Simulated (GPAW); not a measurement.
# MgTe (F-43m) in GPAW: settings compared, part 2 of 3

GPAW 26.7.0. The steps go on from the part before.

### Step 3. Dielectric tensor, GLLB-SC

run.py reads:

```python
import numpy as np
import spglib
from ase import Atoms
from ase.dft.bandgap import bandgap
from ase.io import read, write
from gpaw import GPAW, PW
from gpaw.response.df import DielectricFunction

atoms = read('MgTe.cif')
cell, positions, numbers = spglib.find_primitive(
    (atoms.cell[:], atoms.get_scaled_positions(), atoms.numbers), symprec=1e-4)
atoms = Atoms(numbers, cell=cell, scaled_positions=positions, pbc=True)

calc = GPAW(mode=PW(600),
            xc='GLLBSC',
            kpts={'size': (6, 6, 6), 'gamma': True},
            occupations={'name': 'fermi-dirac', 'width': 0.001},
            nbands=16,
            convergence={'density': 1e-06},
            maxiter=150,
            txt='gpaw.txt')
atoms.calc = calc
energy = atoms.get_potential_energy()
calc.write('gs.gpw')
write('result.traj', atoms)
print('Fermi level:', round(calc.get_fermi_level(), 4), 'eV')
print(f'Gap: {bandgap(calc)[0]:.4f} eV, direct: {bandgap(calc, direct=True)[0]:.4f} eV')

for size in [(13, 13, 13), (18, 18, 18)]:
    name = 'x'.join(str(n) for n in size)
    dense = calc.fixed_density(kpts={'size': size, 'gamma': True},
                               nbands=30, convergence={'bands': 24, 'eigenstates': 1e-7},
                               update_fermi_level=True, txt=f'dense-{name}.txt')
    dense.write(f'{name}.gpw', mode='all')
    df = DielectricFunction(f'{name}.gpw', frequencies=np.array([0.0]), hilbert=False, eta=0.001,
                            ecut=100, nbands=24, intraband=False, txt=f'df-{name}.txt')
    for xc in ['RPA', 'ALDA_X', 'LR0.3']:
        for direction in ['x', 'y', 'z', [0, 1, 1], [1, 0, 1], [1, 1, 0]]:
            e0, e = df.get_macroscopic_dielectric_constant(xc=xc, direction=direction)
            print(f'{name} {xc} {direction}: {e0:.4f} without, {e:.4f} with local fields')
```

MgTe.cif reads:

```cif
data_MgTe
_cell_length_a 6.46399765
_cell_length_b 6.46399765
_cell_length_c 6.46399765
_cell_angle_alpha 90.00000000
_cell_angle_beta 90.00000000
_cell_angle_gamma 90.00000000
_space_group_name_H-M_alt 'F-43m'
_space_group_name_Hall 'F -4 2 3'
_space_group_IT_number 216
loop_
_space_group_symop_operation_xyz
'x,y,z'
'y,-x,-z'
'-x,-y,z'
'-y,x,-z'
'x,-y,-z'
'y,x,z'
'-x,y,-z'
'-y,-x,z'
'z,x,y'
'-z,y,-x'
'z,-x,-y'
'-z,-y,x'
'-z,x,-y'
'z,y,x'
'-z,-x,y'
'z,-y,-x'
'y,z,x'
'-x,-z,y'
'-y,z,-x'
'x,-z,-y'
'-y,-z,x'
'x,z,y'
'y,-z,-x'
'-x,z,-y'
'x,y+1/2,z+1/2'
'y,-x+1/2,-z+1/2'
'-x,-y+1/2,z+1/2'
'-y,x+1/2,-z+1/2'
'x,-y+1/2,-z+1/2'
'y,x+1/2,z+1/2'
'-x,y+1/2,-z+1/2'
'-y,-x+1/2,z+1/2'
'z,x+1/2,y+1/2'
'-z,y+1/2,-x+1/2'
'z,-x+1/2,-y+1/2'
'-z,-y+1/2,x+1/2'
'-z,x+1/2,-y+1/2'
'z,y+1/2,x+1/2'
'-z,-x+1/2,y+1/2'
'z,-y+1/2,-x+1/2'
'y,z+1/2,x+1/2'
'-x,-z+1/2,y+1/2'
'-y,z+1/2,-x+1/2'
'x,-z+1/2,-y+1/2'
'-y,-z+1/2,x+1/2'
'x,z+1/2,y+1/2'
'y,-z+1/2,-x+1/2'
'-x,z+1/2,-y+1/2'
'x+1/2,y,z+1/2'
'y+1/2,-x,-z+1/2'
'-x+1/2,-y,z+1/2'
'-y+1/2,x,-z+1/2'
'x+1/2,-y,-z+1/2'
'y+1/2,x,z+1/2'
'-x+1/2,y,-z+1/2'
'-y+1/2,-x,z+1/2'
'z+1/2,x,y+1/2'
'-z+1/2,y,-x+1/2'
'z+1/2,-x,-y+1/2'
'-z+1/2,-y,x+1/2'
'-z+1/2,x,-y+1/2'
'z+1/2,y,x+1/2'
'-z+1/2,-x,y+1/2'
'z+1/2,-y,-x+1/2'
'y+1/2,z,x+1/2'
'-x+1/2,-z,y+1/2'
'-y+1/2,z,-x+1/2'
'x+1/2,-z,-y+1/2'
'-y+1/2,-z,x+1/2'
'x+1/2,z,y+1/2'
'y+1/2,-z,-x+1/2'
'-x+1/2,z,-y+1/2'
'x+1/2,y+1/2,z'
'y+1/2,-x+1/2,-z'
'-x+1/2,-y+1/2,z'
'-y+1/2,x+1/2,-z'
'x+1/2,-y+1/2,-z'
'y+1/2,x+1/2,z'
'-x+1/2,y+1/2,-z'
'-y+1/2,-x+1/2,z'
'z+1/2,x+1/2,y'
'-z+1/2,y+1/2,-x'
'z+1/2,-x+1/2,-y'
'-z+1/2,-y+1/2,x'
'-z+1/2,x+1/2,-y'
'z+1/2,y+1/2,x'
'-z+1/2,-x+1/2,y'
'z+1/2,-y+1/2,-x'
'y+1/2,z+1/2,x'
'-x+1/2,-z+1/2,y'
'-y+1/2,z+1/2,-x'
'x+1/2,-z+1/2,-y'
'-y+1/2,-z+1/2,x'
'x+1/2,z+1/2,y'
'y+1/2,-z+1/2,-x'
'-x+1/2,z+1/2,-y'
loop_
_atom_site_label
_atom_site_type_symbol
_atom_site_symmetry_multiplicity
_atom_site_Wyckoff_symbol
_atom_site_fract_x
_atom_site_fract_y
_atom_site_fract_z
_atom_site_occupancy
Te1 Te 4 d 0.2500000000 0.2500000000 0.7500000000 1
Mg1 Mg 4 a 0.0000000000 0.0000000000 0.0000000000 1
```

Potentials or basis: the program's PAW data sets (release 1.2.1) made for this functional, pw.

Command:

```sh
> OMP_NUM_THREADS=1 python run.py
```

gpaw.txt:

```text
___ ___ ___ _ _ _
 |   |   |_  | | | |
 | | | | | . | | | |
 |__ |  _|___|_____|  26.7.0
 |___|_|

Input parameters:
  convergence: {density: 1e-06}
  kpts: {gamma: True,
         size: (6, 6, 6)}
  maxiter: 150
  mode: {ecut: 600.0,
         name: pw}
  nbands: 16
  occupations: {name: fermi-dirac,
                width: 0.001}
  xc: GLLBSC

System changes: positions, numbers, cell, pbc, initial_charges, initial_magmoms

Initialize ...

species:
  Te:
    name:    Tellurium
    Z:       52.0
    valence: 6
    core:    46
    charge:  0.0  # [|e|]
    compensation charges:
      type: gauss
      rc: 0.36  # [Å]
      lmax: 2
    cutoffs:
      filter: 2.09  # [Å]
      core: 3.17  # [Å]
    projectors
    | kind |    occ | energy [eV] | rcut [Å] |
    |------|--------|-------------|----------|
    |   5s |  2.000 |     -17.259 |    1.180 |
    |   5p |  4.000 |      -8.515 |    1.196 |
    |    s |        |       9.952 |    1.180 |
    |    p |        |      18.697 |    1.196 |
    |    d |        |       0.000 |    1.238 |

    Using partial waves for Te as LCAO basis

  Mg:
    name:    Magnesium
    Z:       12.0
    valence: 10
    core:    2
    charge:  0.0  # [|e|]
    compensation charges:
      type: gauss
      rc: 0.33  # [Å]
      lmax: 2
    cutoffs:
      filter: 1.86  # [Å]
      core: 0.54  # [Å]
    projectors
    | kind |    occ | energy [eV] | rcut [Å] |
    |------|--------|-------------|----------|
    |   2s |  2.000 |     -81.998 |    1.090 |
    |   3s |  2.000 |      -6.877 |    1.090 |
    |   2p |  6.000 |     -48.239 |    1.085 |
    |   3p |  0.000 |      -3.605 |    1.085 |
    |    d |        |       0.000 |    1.037 |

    Using partial waves for Mg as LCAO basis

Reference energy: -190148.870962  # eV

Spin-paired calculation

Convergence criteria:
 Maximum [total energy] change in last 3 cyles: 0.0005 eV / valence electron
 Maximum integral of absolute [dens]ity change: 1e-06 electrons / valence electron
 Maximum integral of absolute [eigenst]ate change: 4e-08 eV^2 / valence electron
 Maximum number of scf [iter]ations: 150
 (Square brackets indicate name in SCF output, whereas a 'c' in
 the SCF output indicates the quantity has converged.)

Symmetries present (total): 24

  ( 1  0  0)  ( 1  0  0)  ( 1  0 -1)  ( 1  0 -1)  ( 1 -1  0)  ( 1 -1  0)
  ( 0  1  0)  ( 0  0  1)  ( 0  1 -1)  ( 0  0 -1)  ( 0 -1  1)  ( 0 -1  0)
  ( 0  0  1)  ( 0  1  0)  ( 0  0 -1)  ( 0  1 -1)  ( 0 -1  0)  ( 0 -1  1)

  ( 0  1  0)  ( 0  1  0)  ( 0  1 -1)  ( 0  1 -1)  ( 0  0  1)  ( 0  0  1)
  ( 1  0  0)  ( 0  0  1)  ( 1  0 -1)  ( 0  0 -1)  ( 1  0  0)  ( 0  1  0)
  ( 0  0  1)  ( 1  0  0)  ( 0  0 -1)  ( 1  0 -1)  ( 0  1  0)  ( 1  0  0)

  ( 0  0 -1)  ( 0  0 -1)  ( 0 -1  1)  ( 0 -1  1)  ( 0 -1  0)  ( 0 -1  0)
  ( 1  0 -1)  ( 0  1 -1)  ( 1 -1  0)  ( 0 -1  0)  ( 1 -1  0)  ( 0 -1  1)
  ( 0  1 -1)  ( 1  0 -1)  ( 0 -1  0)  ( 1 -1  0)  ( 0 -1  1)  ( 1 -1  0)

  (-1  1  0)  (-1  1  0)  (-1  0  1)  (-1  0  1)  (-1  0  0)  (-1  0  0)
  (-1  0  1)  (-1  0  0)  (-1  1  0)  (-1  0  0)  (-1  1  0)  (-1  0  1)
  (-1  0  0)  (-1  0  1)  (-1  0  0)  (-1  1  0)  (-1  0  1)  (-1  1  0)

216 k-points: 6 x 6 x 6 Monkhorst-Pack grid + [1/12,1/12,1/12]
16 k-points in the irreducible part of the Brillouin zone
       k-points in crystal coordinates                weights
   0:     0.00000000    0.00000000    0.00000000          1/216
   1:     0.16666667    0.16666667    0.00000000          6/216
   2:     0.16666667    0.16666667    0.16666667          8/216
   3:     0.33333333    0.16666667    0.16666667         12/216
   4:     0.33333333    0.33333333   -0.33333333         12/216
   5:     0.33333333    0.33333333    0.00000000          6/216
   6:     0.33333333    0.33333333    0.16666667         24/216
   7:     0.33333333    0.33333333    0.33333333          8/216
   8:     0.50000000    0.33333333   -0.33333333         24/216
   9:     0.50000000    0.33333333   -0.16666667         12/216
          ...
  15:     0.50000000    0.50000000    0.50000000          4/216

Wave functions: Plane wave expansion
  Cutoff energy: 600.000 eV
  Number of coefficients (min, max): 2229, 2285
  Pulay-stress correction: 0.000000 eV/Ang^3 (de/decut=0.000000)
  Using FFTW library
  ScaLapack parameters: grid=1x1, blocksize=None
  Wavefunction extrapolation:
    Improved wavefunction reuse through dual PAW basis

Occupation numbers: Fermi-Dirac:
  width: 0.0010  # eV

Eigensolver
   Davidson(niter=2)

Densities:
  Coarse grid: 27*27*27 grid
  Fine grid: 54*54*54 grid
  Total Charge: 0.000000

Density mixing:
  Method: separate
  Backend: msr1
  Linear mixing parameter: 0.05
  old densities: 10
  Width of damping distribution: 1.1
  Damping of long wavelength oscillations: 20

Hamiltonian:
  XC and Coulomb potentials evaluated on a 54*54*54 grid
  Using the GLLBSC Exchange-Correlation functional
  External potential:
    NoExternalPotential

XC parameters: GLLBSC functional being used consists of
  -----------------------------------------------------------------------
  | Weight | Module     | Description                                   |
  -----------------------------------------------------------------------
  |  1.000 | SCREENING  | GGA_X_PBE_SOL with 2 nearest neighbor stencil |
  |  1.000 | RESPONSE   | eps=0.0500 eV                                 |
  |  1.000 | XC         | GGA_C_PBE_SOL with 2 nearest neighbor stencil |
  -----------------------------------------------------------------------

Number of atoms: 2
Number of atomic orbitals: 12
Number of bands in calculation: 16
Number of valence electrons: 16
Bands to converge: occupied

... initialized

Initializing position-dependent things.

Density initialized from atomic densities
Creating initial wave functions:
  12 bands from LCAO basis set
  4 bands from random numbers

                      Te

       Mg

Atomic positions and initial magnetic moments

Positions:
   0 Te     4.847998    4.847998    4.847998    ( 0.0000,  0.0000,  0.0000)
   1 Mg     0.000000    0.000000    0.000000    ( 0.0000,  0.0000,  0.0000)

Unit cell:
           periodic     x           y           z      points  spacing
  1. axis:    yes    0.000000    3.231999    3.231999    27     0.1382
  2. axis:    yes    3.231999    0.000000    3.231999    27     0.1382
  3. axis:    yes    3.231999    3.231999    0.000000    27     0.1382

  Lengths:   4.570737   4.570737   4.570737
  Angles:   60.000000  60.000000  60.000000

Effective grid spacing dv^(1/3) = 0.1508

iter:   1    -7.420409
iter:   2    -8.260990   -0.54  -1.23
iter:   3    -8.301869   -1.44  -1.15
iter:   4    -7.860203   -1.87  -1.06
iter:   5    -7.453793   -2.09  -1.22
iter:   6    -7.302351   -2.57  -1.54
iter:   7    -7.277999   -2.47  -1.99
iter:   8    -7.299985   -3.17  -1.91
iter:   9    -7.286306   -4.16  -1.83
iter:  10    -7.274753   -2.72  -1.68
iter:  11    -7.330887   -2.63  -1.98
iter:  12    -7.297183   -3.64  -1.90
iter:  13    -7.268311   -3.12  -1.81
iter:  14    -7.327946   -3.04  -2.14
iter:  15    -7.286044   -3.05  -2.06
iter:  16    -7.265889   -4.62  -2.30
iter:  17    -7.335059   -4.59  -2.27
iter:  18    -7.344517   -4.68  -2.45
iter:  19    -7.362996   -5.06  -2.66
iter:  20    -7.367020   -5.63  -3.47
iter:  21    -7.365430c  -6.14  -3.71
iter:  22    -7.365217c  -6.85  -4.46
iter:  23    -7.365403c  -7.67c -4.85
iter:  24    -7.365402c  -8.27c -5.62
iter:  25    -7.365649c  -8.84c -5.57
iter:  26    -7.365519c  -9.65c -5.49
iter:  27    -7.365543c -10.21c -6.29c

Converged after 27 iterations.

Dipole moment: (4.248265, 4.248265, 4.248265) |e|*Ang

Energy contributions relative to reference atoms: (reference = -190148.870962)

Kinetic:        +22.919909
Potential:      -19.674179
External:        +0.000000
XC:              -9.713784
Entropy (-ST):   -0.000000
Local:           -0.897489
SIC:             +0.000000
--------------------------
Free energy:     -7.365543
Extrapolated:    -7.365543

GLLBSC response reference energy: 0.92322 eV (from HOMO)

Showing only first 2 kpts
 Kpt  Band  Eigenvalues  Occupancy
  0     6      0.92322    2.00000
  0     7      0.92322    2.00000
  0     8      3.98108    0.00000
  0     9      6.72715    0.00000

  1     6      0.57556    2.00000
  1     7      0.57556    2.00000
  1     8      5.21152    0.00000
  1     9      5.93878    0.00000

Fermi level: 1.21069

Gap: 3.058 eV
Transition (v -> c):
  (s=0, k=0, n=7, [0.00, 0.00, 0.00]) -> (s=0, k=0, n=8, [0.00, 0.00, 0.00])
No difference between direct/indirect transitions
Writing to gs.gpw (mode='')
```

Run time: 7.4 min. Hardware: 1 thread of Arm Neoverse V1, shared host; peak memory 1.8 GiB.

What came out:

| Quantity | Value |
| --- | --- |
| Band gap on the k mesh, Kohn-Sham part alone | 3.06 eV, direct |
| Electronic dielectric tensor (diagonal) | 4.28 |

Electronic dielectric tensor:
```
4.28 0.00 0.00
0.00 4.28 0.00
0.00 0.00 4.28
```

Caveat: a model potential gives levels but no total energy; the long-wavelength limit can be off by a per cent or two; response on these states lacks terms of the Hamiltonian; spin-orbit coupling is left out, which moves the levels of the heavy elements. A k mesh can miss the band edges.

[end of part 2 of 3]
